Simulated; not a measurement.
KSbF6: Sb-121 NMR of the central transition

Cell: a computed structure from the Materials Project (it need not be an observed phase), taken as it stands.

Space group P4_2/mcm (No. 132); a = 5.1885, c = 9.7064 Å.

```csv
site,Wyckoff,site symmetry,x,y,z
K,2d,-42m,0.5000,0.5000,0.7500
Sb,2a,m.mm,0.0000,0.0000,0.0000
F5,8o,..m,0.8170,0.1830,0.1371
F7,4i,m.2m,0.2593,0.7407,0.5000
```

One atom of each set is listed.

Level of theory: DFT, PBE, plane waves and PAW, scalar-relativistic, 420 eV cutoff, Γ-centred 5×5×3 k-points, Fermi–Dirac smearing 0.02 eV.

Sb-121 has I = 5/2 and Q = -543.0 mb (Pyykkö 2018); at 23.5 T its Larmor frequency is ν₀ = 241.0 MHz (from the bare nuclear moment; shielding lowers the observed one by a per cent or two). Only the quadrupole interaction is simulated: positions count from each site's isotropic chemical shift, and J coupling is left out, as are shift anisotropy and dipolar coupling, which fast spinning averages.

(1) Simulate the second-order pattern (fast magic-angle spinning, Gaussian broadening 0.3 kHz) of site Sb (6 F at 1.89–1.90 Å).

## Answers

(1) The calculation gives C_Q = 12.9 MHz and η = 0.42, so ν_Q = 1.94 MHz and the centre of gravity lies at -18.3 ppm (-4.42 kHz).

```tsv
offset (kHz)	height
-11.30	0
-11.01	0
-10.71	5
-10.42	8
-10.12	8
-9.83	9
-9.54	9
-9.24	9
-8.95	9
-8.65	10
-8.36	12
-8.07	26
-7.77	33
-7.48	35
-7.18	38
-6.89	41
-6.60	47
-6.30	59
-6.01	96
-5.71	92
-5.42	74
-5.13	68
-4.83	65
-4.54	64
-4.24	65
-3.95	67
-3.66	71
-3.36	81
-3.07	100
-2.77	86
-2.48	70
-2.18	62
-1.89	57
-1.60	52
-1.30	49
-1.01	46
-0.71	41
-0.42	14
-0.13	0
0.17	0
```

At this cell the principal stresses reach 5 GPa in size with PBE, which can matter for small gradients. The largest force is 0.6 eV/Å, so the atoms aren't at the calculated equilibrium and relaxing them would move these values. Without spin–orbit coupling (the program notes it for Sb) the gradients can shift by some per cent, and by up to a factor of two, as the program warns. With these PAW files V_zz is typically within 2 to 3 % of all-electron values, but misses above 10 % occur on Sb.

The run behind this (16 atoms in its input) took 27 s of wall time on one thread of Arm Neoverse V1. Command: `dft run input.yaml --threads 1 --pin off --max-ram 2560MiB --backend cpu --events-out ev --progress --plain --runs-dir out`. The host was shared, and the program was a development build.
